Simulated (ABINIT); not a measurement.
Here is an ABINIT 10.8.3 (patched build) calculation.

Contents of run.abi:

```
# Pseudopotentials
pp_dirpath "./"
pseudos "Pd.GGA_PBE-JTH.xml, Cu.GGA_PBE-JTH.xml"

# Structure
acell 3*1.0
rprim
     6.9730893999     0.0000000000     0.0000000000
     0.0000000000     6.9730893999     0.0000000000
     0.0000000000     0.0000000000     6.9730893999
ntypat 2
znucl 46 29
natom 4
typat 1 2 2 2
xcart
     0.0000000000     0.0000000000     0.0000000000
     3.4865446999     3.4865446999     0.0000000000
     3.4865446999     0.0000000000     3.4865446999
     0.0000000000     3.4865446999     3.4865446999

# Plane-wave basis
ecut 707.496042 eV
pawecutdg 48.0
pawxcdev 0

# k points
kptopt 1
ngkpt 7 7 7
nshiftk 1
shiftk 0.0 0.0 0.0

# Exchange and correlation
ixc 11

# Bands and occupations
nband 45
occopt 3
tsmear 0.00183747

# SCF cycle
nstep 100
tolvrs 1.0e-9

# Output
iomode 3
prtwf 0
prtden 0
prteig 0
prtebands 0
enunit 1
```

Potentials or basis: JTH PAW PBE v2.0.

Run with:

```sh
$ abinit run.abi > log 2>&1
```

Problem. What does it give for the pressure?

Solution. 3.7 GPa.

Problem. What does it give for the band gap on the k mesh?

Solution. None (metal or under the smearing width).

The PBE single point behind this (4 atoms in its input) took 2.8 min of wall time on one thread of Arm Neoverse V1. The host was shared with other jobs, which can slow a run.
